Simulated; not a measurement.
LiC: energy along a strain

LiC, Immm, a = 3.573 Å, b = 4.805 Å, c = 5.305 Å. The structure is a COD entry; whether it is the stable form wasn't checked. The program: PBEsol, PAW, 420 eV, Γ-centred 8×8×8 mesh on 4 atoms, Gaussian smearing 0.05 eV; no spin polarisation. Cell vectors (Å): -1.787 2.403 2.652; 1.787 -2.403 2.652; 1.787 2.403 -2.652. The cell is strained by x per cent times the pattern (0 0 1 0 0 0) in the order xx yy zz yz xz xy (engineering shears), with fractional coordinates held. y is the free energy over the start, V0 = 11.386 Å³/atom.

| x (%) | y (meV/atom) |
| --- | --- |
| -4.00 | ? |
| -3.00 | 2.91 |
| -2.00 | 1.28 |
| -1.00 | 0.31 |
| 0.00 | 0.00 |
| 1.00 | 0.31 |
| 2.00 | 1.24 |
| 3.00 | 2.75 |
| 3.50 | 3.72 |
| 4.00 | 4.84 |

Q: Fit y = c2 x² + c3 x³ to the other rows, get the stiffness along the pattern, and predict the missing energy.

A: Least squares on the rows shown. y = 0.3144 x² − 0.002976 x³. The clamped-ion stiffness p·C·p = 2 × 3.144 eV × 160.2 / 11.386 Å³ = 88 GPa, which is C33 in these axes. At x = -4.00 the fit asked for gives 5.22 meV/atom. The run gave 5.23 meV/atom, so the fit is 0.01 meV/atom too low, a small miss on the scale of the series.

Cost: 10 runs of about 0.49 core-minutes in all, on Arm Neoverse V1 (shared hosts).